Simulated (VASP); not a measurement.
# AgBr (Fm-3m) in VASP: a series of runs

The runs below take AgBr through single point, relaxation of cell and atoms, with RPBE.

All numbers are computed with VASP 6.6.1; they aren't measurements. Logs are shortened: lines on timing, memory, paths and dates and some standing lists are left out, and cuts for length are marked.

## 1. The crystal as given

Symmetry: Fm-3m, No. 225, cubic system. Conventional cell: a = 5.871 Å, b = 5.871 Å, c = 5.871 Å, α = 90.00°, β = 90.00°, γ = 90.00°. Around Ag (site symmetry m-3m) lie 6 Br at 2.94 Å. Br (site symmetry m-3m) is surrounded by 6 Ag at 2.94 Å.

## 2. Single point, RPBE

The input, INCAR:

```
  ALGO = Normal
  EDIFF = 1E-6
  ENCUT = 520
  GGA = RP
  ISIF = 2
  ISMEAR = 0
  LASPH = True
  LCHARG = False
  LREAL = False
  LWAVE = False
  NBANDS = 16
  NELM = 60
  PREC = Accurate
  SIGMA = 0.01
```

The input, KPOINTS:

```
k-points
0
Gamma
  8 8 8
```

The input, POSCAR:

```
AgBr
1.0
    0.0000000000      2.9357157882      2.9357157882
    2.9357157882      0.0000000000      2.9357157882
    2.9357157882      2.9357157882      0.0000000000
Ag Br
1 1
Direct
    0.0000000000      0.0000000000      0.0000000000
    0.5000000000      0.5000000000      0.5000000000
```

Potentials or basis: VASP PAW PBE potentials, release 64 (Ag, Br).

Launch:

```
$ cat potpaw_PBE.64/Ag/POTCAR potpaw_PBE.64/Br/POTCAR > POTCAR
$ mpirun -np 1 vasp_std > vasp.out
```

OUTCAR:

```text
EDIFF = 1E-6
   ENCUT = 520
   GGA = RP
   ISIF = 2
   ISMEAR = 0
   LASPH = True
   LREAL = False
   NELM = 60
   PREC = Accurate

 ion  position               nearest neighbor table
   1  0.000  0.000  0.000-   2 2.94   2 2.94   2 2.94   2 2.94   2 2.94   2 2.94
   2  0.500  0.500  0.500-   1 2.94   1 2.94   1 2.94   1 2.94   1 2.94   1 2.94

  LATTYP: Found a face centered cubic cell.
 ALAT       =     5.8714315764

  Lattice vectors:

 A1 = (   0.0000000000,   2.9357157882,   2.9357157882)
 A2 = (   2.9357157882,   0.0000000000,   2.9357157882)
 A3 = (   2.9357157882,   2.9357157882,   0.0000000000)

Analysis of symmetry for initial positions (statically):
=====================================================================
 Subroutine PRICEL returns:
 Original cell was already a primitive cell.

 Routine SETGRP: Setting up the symmetry group for a
 face centered cubic supercell.

 Subroutine GETGRP returns: Found 48 space group operations
 (whereof 48 operations were pure point group operations)
 out of a pool of 48 trial point group operations.

The static configuration has the point symmetry O_h .

Analysis of symmetry for dynamics (positions and initial velocities):
=====================================================================
 Subroutine PRICEL returns:
 Original cell was already a primitive cell.

 Routine SETGRP: Setting up the symmetry group for a
 face centered cubic supercell.

 Subroutine GETGRP returns: Found 48 space group operations
 (whereof 48 operations were pure point group operations)
 out of a pool of 48 trial point group operations.

The dynamic configuration has the point symmetry O_h .

 Subroutine INISYM returns: Found 48 space group operations
 (whereof 48 operations are pure point group operations),
 and found     1 'primitive' translations

----------------------------------------------------------------------------------------

                                     Primitive cell

  volume of cell :      50.6025

  direct lattice vectors                    reciprocal lattice vectors
     0.000000000  2.935715788  2.935715788    -0.170316215  0.170316215  0.170316215
     2.935715788  0.000000000  2.935715788     0.170316215 -0.170316215  0.170316215
     2.935715788  2.935715788  0.000000000     0.170316215  0.170316215 -0.170316215

  length of vectors
     4.151729083  4.151729083  4.151729083     0.294996337  0.294996337  0.294996337

[... 75 lines left out ...]
   LNONCOLLINEAR =      F non collinear calculations
   LSORBIT =      F    spin-orbit coupling
   LASPH  =      T    aspherical Exc in radial PAW
   ENCUT  =  520.0 eV  38.22 Ry    6.18 a.u.   7.72  7.72  7.72*2*pi/ulx,y,z
   NELM   =     60;   NELMIN=  2; NELMDL= -5     # of ELM steps
   EDIFF  = 0.1E-05   stopping-criterion for ELM
   LREAL  =      F    real-space projection
   EDIFFG = 0.1E-04   stopping-criterion for IOM
   NSW    =      0    number of steps for IOM
   IBRION =     -1    ionic relax: 0-MD 1-quasi-New 2-CG
   NFREE  =      0    steps in history (QN), initial steepest desc. (CG)
   ISIF   =      2    stress and relaxation
   ISYM   =      2    0-nonsym 1-usesym 2-fastsym
   POTIM  = 0.5000    time-step for ionic-motion
   TEBEG  =    0.0;   TEEND  =   0.0 temperature during run
   PSTRESS=    0.0 pullay stress
   NELECT =      18.0000    total number of electrons
   NUPDOWN=      -1.0000    fix difference up-down
   EMIN   =  10.00;   EMAX   =-10.00  energy-range for DOS
   EFERMI =   0.00;   METHOD = LEGACY
   ISMEAR =     0;   SIGMA  =   0.01  broadening in eV -4-tet -1-fermi 0-gaus
   EFERMI_NEDOS =   21; number of points for ismear=-14 and -15
   IALGO  =     38    algorithm
   IMIX   =      4    mixing-type and parameters
     AMIX     =   0.40;   BMIX     =  1.00
     AMIX_MAG =   1.60;   BMIX_MAG =  1.00
  volume/ion in A,a.u.               =      25.30       170.74
  Fermi-wavevector in a.u.,A,eV,Ry     =   1.159956  2.192000 18.306623  1.345499
  Thomas-Fermi vector in A             =   2.296544
   LORBIT       =      0    0 simple, 1 ext, 2 COOP (PROOUT), +10 PAW based schemes
   GGA     = RP    functional components
   LHFCALC =     F    Hartree Fock is set to
   AEXX    =    0.0000 exact exchange contribution
   IVDW    =     0    specifies the selected vdW correction
   LEPSILON=     F    determine dielectric tensor
   LRPA    =     F    only Hartree local field effects (RPA)
 non-spin polarized calculation
 Gauss-broadening in eV      SIGMA  =   0.01
  energy-cutoff  :      520.00
  volume of cell :       50.60
 maximum number of plane-waves:      1380
   NGX = 15   NGY = 15   NGZ = 15

 number of electron      18.0000001 magnetization

 Free energy of the ion-electron system (eV)
  ---------------------------------------------------
  ext. energy  EPLUGINS =         0.00000000
  ---------------------------------------------------
  free energy    TOTEN  =        -4.29342113 eV

  energy without entropy =       -4.29342113  energy(sigma->0) =       -4.29342113

 E-fermi :   2.9984     XC(G=0):  -9.2941

 val. band max:        2.9427970750   @ k =   0.5000   0.0000   0.0000
 cond. band min:       3.8131214828   @ k =   0.0000   0.0000   0.0000
 fundamental gap:      0.8703244079
 Fermi energy:         2.9983882784

 k-point     1 :       0.0000    0.0000    0.0000
  band No.  band energies     occupation
      1     -11.6822      2.00000
      2       0.4406      2.00000
      3       0.4406      2.00000
      4       0.4416      2.00000
      5       0.4416      2.00000
      6       0.4416      2.00000
[... 433 lines left out ...]
      3      -0.6929      2.00000
      4      -0.6847      2.00000
      5       0.6529      2.00000
      6       0.7004      2.00000
[... 8 lines left out ...]
     15      15.4343      0.00000
     16      17.1125      0.00000

 [... further k-points ...]
[... 5 lines left out ...]
  --------------------------------------------------------------------------------------
  -------------------------------------------------------------------------------------
  Total        0.6232289      0.6232289      0.6232289      0.0000000      0.0000000     -0.0000000
  in kB       19.7326823     19.7326823     19.7326823      0.0000000      0.0000000     -0.0000000
  external PRESSURE =      19.7326823 kB  Pullay stress =       0.0000000 kB

 VOLUME and BASIS-vectors are now :
 -----------------------------------------------------------------------------
  energy-cutoff  :      520.00
  volume of cell :       50.60
      direct lattice vectors                 reciprocal lattice vectors
     0.000000000  2.935715788  2.935715788    -0.170316215  0.170316215  0.170316215
     2.935715788  0.000000000  2.935715788     0.170316215 -0.170316215  0.170316215
     2.935715788  2.935715788  0.000000000     0.170316215  0.170316215 -0.170316215

 POSITION                                       TOTAL-FORCE (eV/Angst)
 -----------------------------------------------------------------------------------
      0.00000      0.00000      0.00000         0.000000      0.000000      0.000000
      2.93572      2.93572      2.93572        -0.000000     -0.000000     -0.000000
 -----------------------------------------------------------------------------------
    total drift:                                0.000000     -0.000000     -0.000000

  FREE ENERGIE OF THE ION-ELECTRON SYSTEM (eV)
  ---------------------------------------------------
  free  energy   TOTEN  =        -4.2934211342 eV

  energy  without entropy=       -4.2934211342  energy(sigma->0) =       -4.29342113
```

Wall time 8.3 s (1 thread of Intel Xeon 6975P-C (Granite Rapids), shared host); peak memory 0.18 GiB.

What came out:

| Quantity | Value |
| --- | --- |
| Free energy | -4.2934 eV |
| Pressure | 2.0 GPa |
| Band gap on the k mesh | 0.87 eV, indirect (least direct gap 2.57 eV) |

Levels at points of the mesh, in eV from the valence-band top:
```
           k point  band 5  band 6  band 7  band 8  band 9  band 10  band 11  band 12  band 13  band 14
(0.00, 0.00, 0.00)   -2.50   -2.50   -1.70   -1.70   -1.70     0.87    10.00    10.00    10.00    11.53
(0.50, 0.00, 0.00)   -2.25   -2.25   -1.94    0.00    0.00     4.10     6.31     7.00     7.00    12.31
(0.50, 0.50, 0.00)   -2.49   -2.37   -2.16   -2.16   -2.10     1.87     7.31     8.97    10.87    10.87
```

Caveat: the PAW data sets were made with another functional, which shifts forces and pressure a little.

## 3. Relaxation of cell and atoms, RPBE, target pressure 2 GPa, at which the enthalpy is minimised

This run uses another cell than the first one, of 26.93 Å³/atom, 1.064 times its volume.

The input, INCAR:

```
PREC = Accurate
ENCUT = 600
EDIFF = 1E-6
ISMEAR = 0
SIGMA = 0.01
LREAL = F
LASPH = T
NELM = 100
ALGO = Normal
ISIF = 3
LWAVE = F
LCHARG = F
GGA = RP
IBRION = 2
NSW = 80
EDIFFG = -0.001
PSTRESS = 20.0
```

The input, KPOINTS:

```
regular mesh
0
Gamma
  8 8 8
```

The input, POSCAR:

```
AgBr
1.0
    0.0000000000      2.9974673751      2.9974673751
    2.9974673751      0.0000000000      2.9974673751
    2.9974673751      2.9974673751      0.0000000000
Ag Br
1 1
Direct
    0.0000000000      0.0000000000      0.0000000000
    0.5000000000      0.5000000000      0.5000000000
```

Potentials or basis: VASP PAW PBE potentials, release 64 (Ag, Br).

Launch:

```
$ cat potpaw_PBE.64/Ag/POTCAR potpaw_PBE.64/Br/POTCAR > POTCAR
$ mpirun -np 1 vasp_std > vasp.out
```

Wall time 36 s (1 thread of Intel Xeon 6975P-C (Granite Rapids), shared host); peak memory 0.22 GiB.

Results (log left out):

```
Free energy                                            : -4.2936 eV
Relaxed volume                                         : 25.28 Å³/atom
Relaxed cell                                           : a = 4.151 Å, b = 4.151 Å, c = 4.151 Å, α = 60.00°, β = 60.00°, γ = 60.00°
Space group after relaxing (to 0.05 Å)                 : Fm-3m (No. 225)
Energy change on relaxing (the enthalpy is what falls) : +9.3 meV/atom
Ionic steps                                            : 6
Pressure after relaxing                                : 2.0 GPa
Band gap on the k mesh                                 : 0.87 eV, indirect (least direct gap 2.57 eV)
```

The path:
| step | energy change (eV) | largest force (eV/Å) | pressure (GPa) | volume (Å³) |
| --- | --- | --- | --- | --- |
| 1 | 0.0000 | 0.0000 | -0.07 | 53.86 |
| 2 | 0.0115 | 0.0000 | 1.54 | 51.20 |
| 3 | 0.0182 | 0.0000 | 1.98 | 50.60 |
| 4 | 0.0190 | 0.0000 | 2.01 | 50.53 |
| 5 | 0.0188 | 0.0000 | 2.03 | 50.54 |
| 6 | 0.0185 | 0.0000 | 1.99 | 50.57 |

Final structure:
```yaml
crystal:
  lattice:
    - [0.00000, 2.93504, 2.93504]
    - [2.93504, 0.00000, 2.93504]
    - [2.93504, 2.93504, 0.00000]
  atoms:
    - { symbol: Ag, position: [0.00000, 0.00000, 0.00000] }
    - { symbol: Br, position: [0.50000, 0.50000, 0.50000] }
```

Levels at points of the mesh, in eV from the valence-band top:
| k point | band 7 | band 8 | band 9 | band 10 | band 11 | band 12 |
| --- | --- | --- | --- | --- | --- | --- |
| (0.00, 0.00, 0.00) | -1.70 | -1.70 | -1.70 | 0.87 | 10.00 | 10.00 |
| (0.50, 0.00, 0.00) | -1.94 | 0.00 | 0.00 | 4.10 | 6.31 | 6.99 |
| (0.50, 0.50, 0.00) | -2.16 | -2.16 | -2.10 | 1.87 | 7.31 | 8.97 |

Caveat: the cell is relaxed towards a set pressure, so the enthalpy falls and the energy may rise; the PAW data sets were made with another functional, which shifts forces and pressure a little.
